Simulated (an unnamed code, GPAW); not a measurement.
# Fitting the PBEsol+D4 energy curve of OsSi

```xyz
2
Lattice="2.9378 0.0000 0.0000 0.0000 2.9378 0.0000 0.0000 0.0000 2.9378" Properties=species:S:1:pos:R:3 pbc="T T T"
Os    0.0000    0.0000    0.0000
Si    1.4689    1.4689    1.4689
```

The cell comes from a database or a generator and needn't be the stable form of this composition.

The cell was scaled at fixed shape and fractions and run with the unnamed code, all-electron LAPW, scalar-relativistic; PBEsol+D4, k mesh 9 × 9 × 9 on the cell of 2 atoms, gaussian occupations of 0.05 eV, no spin polarisation, no spin-orbit coupling. Energies are those that the program minimises, any entropy of the smearing included. For a metal such a mesh isn't converged to the digits shown.

| V (Å³/atom) | energy over the lowest row (meV/atom) |
| --- | --- |
| 11.9168 | 27.28 |
| 12.1703 | 7.65 |
| 12.4239 | 0.00 |
| 12.6774 | ? |
| 12.9310 | 15.71 |
| 13.1845 | 36.88 |
| 13.4381 | 65.43 |

Problem. Fit the third-order Birch-Murnaghan form, give V0, B0 and B′, and predict the energy left open.

Solution. With y = (V0/V)^(2/3), E = E0 + (9 V0 B0/16) [(y - 1)³ B′ + (y - 1)² (6 - 4y)]. Least squares through the rows shown give V0 = 12.4728 Å³/atom, E0 = -0.18 meV, B0 = 325.2 GPa (1 eV/Å³ = 160.218 GPa) and B′ = 4.80, with a largest miss of 0.04 meV. At V = 12.6774 the form with these constants gives 3.12 meV; the run gave 3.07 meV an atom. Other set-ups at this level, from all their volumes (Å³/atom, GPa): GPAW, PAW data sets generated for this functional: V0 12.478, B0 327.4.

Wall time of the runs with 2 atoms in the input: PBEsol+D4 equation of state in the unnamed code, 2.2 min on one thread of Intel Xeon at 2.5 GHz (Skylake/Cascade Lake). The hosts were shared with other jobs. The unnamed code was a development build.
